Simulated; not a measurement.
Theory: DFT PBE, scalar-relativistic, plane waves, PAW. All cells share a 420 eV cutoff and Γ-centred k meshes spaced at most 0.3 Å⁻¹ (0.19 for metals, 2π included).

These are static lattice energies at zero pressure. The comparison covers the computed candidates alone. The k mesh leaves about 4 meV/atom of noise in metals. Spin–orbit coupling is left out. No run is spin-polarised.

3 distinct structures were compared, and only named types are asked about.

(1) Which is lower for YOs₂, the AlB2 or the hexagonal Laves (C14) structure, and by how much?

## Answers

(1) The hexagonal Laves (C14) structure, by 294 meV/atom. It takes 18.1 Å³/atom against 21.6.

Cost: 5 of the runs behind this (PBE cell relaxation) needed 13 s to 4.6 min of wall time each (median 33 s), on one thread of Intel Xeon 6975P-C (Granite Rapids), where recorded. Some shared hosts; development build.
